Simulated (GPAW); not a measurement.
# CsGeBr3 in GPAW: convergence with density grid spacing (A)

Input of the first run (density grid spacing (A) 0.24); the others differ in this setting and in those tied to it:

File run.py:

```python
from ase import Atoms
from ase.dft.bandgap import bandgap
from ase.io import write
from ase.units import GPa
from gpaw import GPAW, PW

atoms = Atoms(['Cs', 'Br', 'Br', 'Br', 'Ge'],
              cell=[[3.9692828316, 2.2916665113, 3.3349688208],
                    [-3.9692828316, 2.2916665113, 3.3349688208],
                    [0.0, -4.5833330226, 3.3349688208]],
              scaled_positions=[[0.00130404, 0.00130404, 0.00130404],
                                [0.50547246, 0.02866813, 0.50547246],
                                [0.50547246, 0.50547246, 0.02866813],
                                [0.02866813, 0.50547246, 0.50547246],
                                [0.47708291, 0.47708291, 0.47708291]],
              pbc=True)

calc = GPAW(mode=PW(600),
            h=0.24,
            xc='MGGA_X_R2SCAN+MGGA_C_R2SCAN',
            kpts={'size': (3, 3, 3), 'gamma': True},
            occupations={'name': 'fermi-dirac', 'width': 0.05},
            nbands=31,
            convergence={'density': 1e-05, 'energy': 1e-05},
            maxiter=100,
            txt='gpaw.txt')
atoms.calc = calc
energy = atoms.get_potential_energy()
forces = atoms.get_forces()
stress = atoms.get_stress()
calc.write('gs.gpw')
write('result.traj', atoms)
print(f'Energy: {energy:.6f} eV')
print('Forces (eV/A):')
print(forces.round(4))
print('Stress (GPa):', (stress / GPa).round(3))
print('Fermi level:', round(calc.get_fermi_level(), 4), 'eV')
print(f'Gap: {bandgap(calc)[0]:.4f} eV, direct: {bandgap(calc, direct=True)[0]:.4f} eV')
```

Potentials or basis: GPAW PAW data sets (gpaw-data 1.2.1), pw.

Launch:

```console
$ OMP_NUM_THREADS=1 python run.py
```

The cell comes from a database or a generator and needn't be the stable form of this composition.

Hardware: 1 thread of Arm Neoverse V1, with other jobs on the host.

```
density grid spacing (A)  energy less the tightest run, at zero smearing (meV/atom)  SCF cycles  CPU time (s)  peak memory (GiB)
                    0.24                                                      -1.43          11            37               0.33
                     0.2                                                      -0.38          11            54               0.34
                    0.17                                                      -0.17          11            81               0.37
                    0.15                                                      -0.09          11           100                0.4
                    0.13                                                      -0.05          11           150               0.44
                    0.11                                                      -0.02          11           240               0.55
                    0.09                                                       0.00          11           400                0.7
```

Against the tightest run, the energy stays within 1 meV/atom from 0.2 on. The tightest run that finished is the yardstick and may itself not be fully converged.

Caveat, for the tightest run too: the k mesh is coarse; the PAW data sets were made with another functional, which shifts forces and pressure a little; spin-orbit coupling is left out, which moves the levels of the heavy elements; an odd mesh through Γ misses points on the zone boundary, where band edges often lie.
